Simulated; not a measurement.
Input of a run:

Contents of input.yaml:

```yaml
crystal:
  lattice:
    - [4.214, 0.0, 0.0]
    - [-2.107, 3.6494310515, 0.0]
    - [0.0, 0.0, 7.32]
  atoms:
    - { symbol: Eu, position: [0.0, 0.0, 0.0], spin: 7.0, spin_axis: [7.0, 0.0, 0.0] }
    - { symbol: Ge, position: [0.6666666667, 0.3333333333, 0.7316] }
    - { symbol: Ge, position: [0.3333333333, 0.6666666667, 0.2684] }
    - { symbol: Al, position: [0.6666666667, 0.3333333333, 0.3617] }
    - { symbol: Al, position: [0.3333333333, 0.6666666667, 0.6383] }
hamiltonian:
  xc: r2scan
  pseudopotentials: { kind: paw_fr }
magnetization:
  noncollinear: true
  spin_orbit: true
kpoints:
  mp_grid: { grid: [5, 5, 3] }
  band_path:
    path:
      - [[0.0, 0.0, 0.0], [0.5, 0.0, 0.0], [0.3333333333, 0.3333333333, 0.0], [0.0, 0.0, 0.0], [0.0, 0.0, 0.5], [0.5, 0.0, 0.5], [0.3333333333, 0.3333333333, 0.5], [0.0, 0.0, 0.5]]
      - [[0.5, 0.0, 0.5], [0.5, 0.0, 0.0]]
      - [[0.3333333333, 0.3333333333, 0.0], [0.3333333333, 0.3333333333, 0.5]]
    npoints: 14
scf:
  occupations: { method: fermi_dirac, width: 0.05 }
  n_extra_bands: 12
output:
  forces: true
  stress: true
  eigenvalues: true
  fatbands: true
```

Potentials or basis: built-in PAW.

Command:

```bash
$ dft run input.yaml --threads 2 --pin off --max-ram 5632MiB --backend cpu --events-out ev --progress --plain --runs-dir out
```

Task: What does it give for the absolute moment?

Result: 7.18 μB per cell.

Task: Predict the pressure.

Result: -1.1 GPa.

Task: Predict the band gap on the k mesh.

Result: None (metal or under the smearing width).

Task: Estimate the net moment.

Result: 6.98 μB per cell.

Levels at the corners of the path, in eV from the Fermi level:
```tsv
point	band 47	band 48	band 49	band 50	band 51	band 52	band 53	band 54	band 55	band 56
Γ	-0.12	0.06	0.11	0.44	0.44	0.56	0.84	1.06	1.48	1.91
M	-0.45	-0.43	-0.37	-0.26	-0.23	-0.16	-0.04	1.88	2.26	2.57
K	-0.46	-0.45	-0.27	-0.25	-0.18	2.06	2.33	2.59	2.59	3.05
Γ	-0.12	0.06	0.11	0.44	0.44	0.56	0.84	1.06	1.48	1.91
A	-0.52	-0.36	-0.27	-0.12	-0.11	0.34	0.47	1.64	1.64	1.83
L	-0.42	-0.39	-0.26	-0.19	-0.14	-0.08	0.41	0.67	0.79	1.75
H	-0.45	-0.43	-0.27	-0.23	-0.17	1.17	1.17	1.60	1.60	3.60
A	-0.52	-0.36	-0.27	-0.12	-0.11	0.34	0.47	1.64	1.64	1.83
L	-0.42	-0.39	-0.26	-0.19	-0.14	-0.08	0.41	0.67	0.79	1.75
M	-0.45	-0.43	-0.37	-0.26	-0.23	-0.16	-0.04	1.88	2.26	2.57
K	-0.46	-0.45	-0.27	-0.25	-0.18	2.06	2.33	2.59	2.59	3.05
H	-0.45	-0.43	-0.27	-0.23	-0.17	1.17	1.17	1.60	1.60	3.60
```

Caveat: the magnetic or orbital state may not be the lowest; without U or exact exchange the f levels are misplaced, which can close gaps and shift moments and volumes; the PAW data sets come from PBE, with cores solved anew for the run's functional, which leaves a small shift of forces and pressure. The state reached can hang on the start; a lower one may exist.

The r2SCAN band structure with spin-orbit coupling behind this (5 atoms in its input) needed 2.5 min of wall time on 2 threads of Intel Xeon 6975P-C (Granite Rapids), with a peak memory of 1.7 GiB. The host was shared with other jobs. The program was a development build.
